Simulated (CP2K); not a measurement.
## NaNiO2 under changes of volume

One of the cells (9.715 Å³/atom); the others are scaled copies at fixed shape and fractional positions:

```
Ni Na O
1.0
     5.44516    0.00000    0.00000
     4.64866    2.83544    0.00000
     4.64866    1.30585    2.51684
Ni Na O
1 1 2
Direct
  0.00000 0.00000 0.00000
  0.50000 0.50000 0.50000
  0.73103 0.73103 0.73103
  0.26897 0.26897 0.26897
```

Measurements of this composition are mostly on another form, of space group No. 12.

```yaml
Program: CP2K 2026.2
Functional: PBEsol
Potentials_or_basis: GTH_POTENTIALS Ni GTH-PBE-q18; POTENTIAL_UZH Na GTH-PBE-q9, O GTH-PBE-q6; TZVP-MOLOPT-SR-GTH, TZVP-MOLOPT-PBE-GTH basis
Density_cutoff: 18368 eV
k_mesh: 10 × 10 × 10
Occupations: fermi-dirac, width 0.05 eV
Spin: collinear spin, ferromagnetic start
Starting_moments: "[1.0, 0.0, 0.0, 0.0] μB"
```

```csv
volume (Å³/atom),energy over the lowest point (meV/atom),pressure (GPa),largest force (eV/Å)
9.132,21.03,12.1,0.223
9.326,9.06,7.7,0.046
9.520,2.05,3.9,0.115
9.715,0.00,0.4,0.262
9.909,?,?,?
10.103,6.42,-5.5,0.517
10.297,14.59,-7.9,0.628
```

Q: What does the run at 9.909 Å³/atom give?

A: Energy over the lowest point 1.43 meV/atom; pressure -2.7 GPa; largest force 0.395 eV/Å.

Worked out: A Birch-Murnaghan fit of order 3 (a polynomial in V^(-2/3)) to the other rows has its minimum at 9.73 Å³/atom with B0 = V·E''(V) = 161 GPa and B' = 5.8 at fixed shape and positions, which overstates the stiffness. It gives 1.46 meV/atom at 9.909 Å³/atom, against the run's 1.43, and -dE/dV = -2.8 GPa, against -2.7.

Energies are extrapolated to zero smearing.

Caveats: the potentials were made for another functional, which shifts forces and pressure; the basis of atomic orbitals isn't converged, which shifts pressures, moduli and gaps; a cell with one magnetic atom can't hold antiferromagnetic order, which such compounds often take.

Run times: 7 timed runs behind this (PBEsol single point; inputs of 4 atoms) took 3.7 to 5.4 min of wall time each (median 4.4 min), on 3 MPI ranks of Arm Neoverse V2. Launch command: `OMP_NUM_THREADS=1 mpirun -n 3 cp2k.psmp -i nanio2_eos.inp -o nanio2_eos.out`. The hosts were shared, so the times are rough.
